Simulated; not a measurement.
# TaC: response to strain

Aim: deform TaC (equal xy, yz and zx engineering shear strains of +1 %) and compute stress, forces and field gradients with LAPW, PAW and all-electron datasets made for the crystal.

Method: DFT PBE, scalar-relativistic.

## Step 1: The system as given

It takes space group Fm-3m (No. 225, cubic). Conventional cell: a = 4.454 Å, b = 4.454 Å, c = 4.454 Å, α = 90.00°, β = 90.00°, γ = 90.00°. Ta (site symmetry m-3m) has 6 C at 2.23 Å as nearest neighbours. Around C (site symmetry m-3m) lie 6 Ta at 2.23 Å.

Coordinates:

```xyz
2
Lattice="0.0000 2.2270 2.2270 2.2270 0.0000 2.2270 2.2270 2.2270 0.0000" Properties=species:S:1:pos:R:3 pbc="T T T"
Ta    0.0000    0.0000    0.0000
C     2.2270    2.2270    2.2270
```

Atoms are numbered in the order of the input: Ta1, C2.

## Step 2: The deformed structure

Space group Fm-3m before, R-3m after.

## Step 3: Full-potential LAPW

File input.yaml:

```yaml
crystal:
  lattice:
    - [0.02227, 2.238135, 2.238135]
    - [2.238135, 0.02227, 2.238135]
    - [2.238135, 2.238135, 0.02227]
  atoms:
    - { symbol: Ta, position: [0.0, 0.0, 0.0] }
    - { symbol: C, position: [0.5, 0.5, 0.5] }
kpoints:
  mp_grid: { grid: [13, 13, 13] }
  band_path:
    path:
      - [0.0, 0.0, 0.0]
      - [0.5, 0.5, 0.5]
      - [0.247543133, 0.5, 0.752456867]
      - [-0.247543133, 0.247543133, 0.5]
      - [0.0, 0.0, 0.5]
      - [0.0, 0.0, 0.0]
      - [-0.3737715665, 0.0, 0.3737715665]
      - [0.0, 0.3737715665, 0.6262284335]
      - [0.0, 0.5, 0.5]
    npoints: 5
scf:
  occupations: { method: fermi_dirac, width: 0.08 }
hamiltonian:
  xc: pbe
  pseudopotentials: { kind: all_electron, lapw: { basis_error: 0.00025 } }
output:
  forces: true
  stress: true
  eigenvalues: true
```

Launch:

```bash
$ dft run input.yaml --threads 1 --pin off --max-ram 3072MiB --backend cpu --events-out ev --progress --plain --runs-dir out
```

## Step 4: PAW with frozen cores

File input.yaml:

```yaml
crystal:
  lattice:
    - [0.02227, 2.238135, 2.238135]
    - [2.238135, 0.02227, 2.238135]
    - [2.238135, 2.238135, 0.02227]
  atoms:
    - { symbol: Ta, position: [0.0, 0.0, 0.0] }
    - { symbol: C, position: [0.5, 0.5, 0.5] }
kpoints:
  mp_grid: { grid: [13, 13, 13] }
scf:
  occupations: { method: fermi_dirac, width: 0.08 }
hamiltonian:
  xc: pbe
  pseudopotentials: { kind: paw }
output:
  forces: true
  stress: true
  eigenvalues: true
  efg: { contact_densities: true }
```

## Step 5: All-electron PAW on datasets made for the crystal

Changes to input.yaml since step 4:

```diff
@@ -14,3 +14,3 @@
   xc: pbe
-  pseudopotentials: { kind: paw }
+  pseudopotentials: { kind: all_electron, datasets: crystal }
 output:
```

(Steps that only read results are left out.)

**Question.** What will these runs give? Wanted: pressure; largest shear or deviatoric stress.

**Answer**, as computed:

| quantity | value |
| --- | --- |
| pressure | LAPW 4.82, PAW 4.89, crystal datasets 4.82 GPa |
| largest shear or deviatoric stress (LAPW) | 1.90 GPa |

What this shows: The largest part of the stress beyond the pressure is 1.90 GPa in size; the atoms are carried along and not relaxed. No run of the undeformed cell stands beside it, so the pressure holds what the given cell had before the change. PAW: stress within 0.06 GPa of LAPW. Crystal datasets: stress within 0.01 GPa of LAPW. Spin-orbit coupling is left out, though the cell holds Ta; in elements this heavy it can shift bands and gaps by tenths of an eV.

Run times: 3 timed runs behind this (inputs of 2 atoms) took 4.4 to 68 s of wall time each, on one thread of Arm Neoverse V2. The hosts were shared with other jobs. The program was a development build.
